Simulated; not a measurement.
**CaF$_{2}$ (Pmc2_1), symmetry broken, then relaxed**

Theory: DFT r2SCAN, scalar-relativistic, plane waves, PAW. Settings: plane waves to 500 eV, k-mesh 6×6×4 (Γ-centred), Gaussian smearing 0.05 eV. No spin polarisation. Energies are free energies at this smearing, counted from the undisturbed cell; pressure is positive in compression.

The undisturbed cell (relaxed at this level; this form isn't the usual structure):

```yaml
crystal:
  lattice:
    - [3.47266, 0.00000, 0.00000]
    - [0.00000, 4.12569, 0.00000]
    - [0.00000, 0.00000, 5.89498]
  atoms:
    - { symbol: Ca, position: [0.00000, 0.14445, 0.70230] }
    - { symbol: Ca, position: [0.00000, 0.85555, 0.20230] }
    - { symbol: F, position: [0.50000, 0.08983, 0.97976] }
    - { symbol: F, position: [0.00000, 0.63293, 0.85095] }
    - { symbol: F, position: [0.00000, 0.36707, 0.35095] }
    - { symbol: F, position: [0.50000, 0.91017, 0.47976] }
```

The atoms are displaced (Å, in the unstrained cell):

| atom | ux | uy | uz |
| --- | --- | --- | --- |
| Ca1 | -0.001 | 0.004 | 0.006 |
| Ca2 | 0.002 | 0.013 | 0.008 |
| F3 | -0.011 | -0.011 | 0.002 |
| F4 | -0.001 | 0.007 | -0.013 |
| F5 | -0.001 | -0.001 | -0.015 |
| F6 | 0.012 | -0.012 | 0.012 |

The cell is strained by (-0.0112, 0.0235, -0.0122, -0.0278, 0.0032, 0.0776) (xx, yy, zz, yz, xz, xy; engineering shear). Cell and atoms are then relaxed.

**Question.** Does the relaxation return to the undisturbed structure?

**Answer.** Yes (up to a choice of domain or origin): same space group and volume, and an energy 0.0 meV/atom from it. The disturbance itself cost 13.2 meV/atom. The final space group reads Pmc2_1 (tolerance 0.05 Å) and the volume changes by 0.05 %.

Final structure:

```
CELL_PARAMETERS angstrom
3.47546 -0.00058 -0.00015
-0.00052 4.12430 0.00027
-0.00025 0.00041 5.89514
ATOMIC_POSITIONS crystal
Ca 0.99982 0.14404 0.70225
Ca 0.00019 0.85594 0.20223
F 0.50000 0.08953 0.97966
F 0.99998 0.63258 0.85105
F 0.00000 0.36743 0.35112
F 0.50001 0.91046 0.47968
```

The relaxation, step by step (energy from the first step; small jumps at an unchanged geometry come where the plane waves are selected anew for the new cell):

```csv
step,ΔE (meV/atom),largest force component (eV/Å),pressure (GPa)
1,0.0,0.324,-0.07
2,-9.6,0.254,-0.05
3,-13.3,0.014,0.15
4,-13.4,0.002,-0.01
5,-13.2,0.003,-0.01
```

Wall time of the runs with 6 atoms in the input, where recorded: r2SCAN single point (2 runs), 28 to 47 s each; r2SCAN cell relaxation, 4.1 min. They ran on one thread of Arm Neoverse V1. Launch command: `dft run input.yaml --threads 1 --pin off --max-ram 2560MiB --backend cpu --events-out ev --progress --plain --runs-dir out`. This isn't a like-for-like benchmark. The hosts were shared, so the times are rough. The program was a development build.
